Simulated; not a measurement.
LuTe, DFT, PBE, all-electron LAPW, scalar-relativistic, run on 1 thread of Intel(R) Xeon(R) 6975P-C (Granite Rapids) on a shared host.

The cell is COD entry 1538178, as deposited and not checked against the literature; nothing was relaxed. The listed cell was then made from it by scaling, straining or moving an atom.

Command: `dft run input.yaml --threads 1 --pin off --max-ram 2048MiB --backend cpu --events-out ev --progress --plain --runs-dir out`

```yaml
crystal:
  lattice:
    - [0.0, 3.0197216031, 3.0197216031]
    - [3.0197216031, 0.0, 3.0197216031]
    - [3.0197216031, 3.0197216031, 0.0]
  atoms:
    - { symbol: Lu, position: [0.0, 0.0, 0.0] }
    - { symbol: Te, position: [0.5, 0.5, 0.5] }
kpoints:
  mp_grid: { grid: [12, 12, 12] }
scf:
  occupations: { method: fermi_dirac, width: 0.03 }
hamiltonian:
  xc: pbe
  pseudopotentials: { kind: all_electron, lapw: { basis_error: 0.001 } }
output:
  forces: true
  stress: true
  eigenvalues: true
```

(1) How large is the problem that the program sets up?

(2) Estimate the wall time and the peak memory.

(3) And the same cell and mesh by frozen-core PAW, asked for forces, stress, eigenvalues, efg, write_density, write_potential, elf, on the same hardware?

(4) And the same cell and mesh by crystal-made all-electron datasets, asked for forces, stress, eigenvalues, efg, on the same hardware?

Answers

(1) 72 irreducible k-points, 411 plane waves at Γ, 36 bands.

(2) 16 s of wall time for 10 SCF iterations, with a peak of 0.49 GiB. Times on shared machines scatter by tens of per cent.

(3) 6.5 s, peak memory 0.5 GiB.

(4) 18 s, peak memory 0.92 GiB.
